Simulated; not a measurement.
K$_{2}$Se: excitons and shallow donors from band masses and screening

The calculation used DFT PBE, scalar-relativistic, plane waves, PAW.

Settings: cutoff 420 eV, Γ-centred mesh 6×6×6 on the computed 3-atom cell, Gaussian smearing of 0.02 eV; no spin polarisation.

Relaxed cell: Fm-3m, a = 7.745 Å, b = 7.745 Å, c = 7.745 Å, α = 90.00°, β = 90.00°, γ = 90.00°, 3 atoms in the primitive cell.

The calculation gives a Kohn–Sham gap of 2.09 eV, an electron mass of 0.323 mₑ and a hole mass of 8.03 mₑ (harmonic means over x, y, z and over the bands degenerate at each edge), and ε∞ = 3.75 (independent particles, mean of the diagonal).

Question: Estimate the binding energy and radius of a Wannier–Mott exciton and of a shallow donor, and say whether the hydrogenic model can hold.

Answer: The reduced mass is μ = mₙmₕ/(mₙ + mₕ) = 0.311 mₑ, with mₙ and mₕ the band masses. With E_b = 13.606 eV × μ/ε² and a = 0.529 Å × ε/μ (μ in mₑ) the exciton has E_b = 301 meV and a = 6.4 Å. For a donor μ is the electron mass: 313 meV and 6.1 Å. The radius isn't large against the shortest lattice vector (5.48 Å), so the continuum picture is doubtful and the numbers are only a scale. In a polar crystal the ions screen too, so a state bound more weakly than an optical phonon feels the larger static constant, which lowers the energy and widens the orbit. The other way, the small Kohn–Sham gap and the missing local fields make ε∞ too large and the masses tend to be too light, which underbinds. The edges lie at different points of the zone, so the exciton is indirect.

Cost: 4 runs of about 0.87 core-minutes in all, on Arm Neoverse V2 (shared hosts).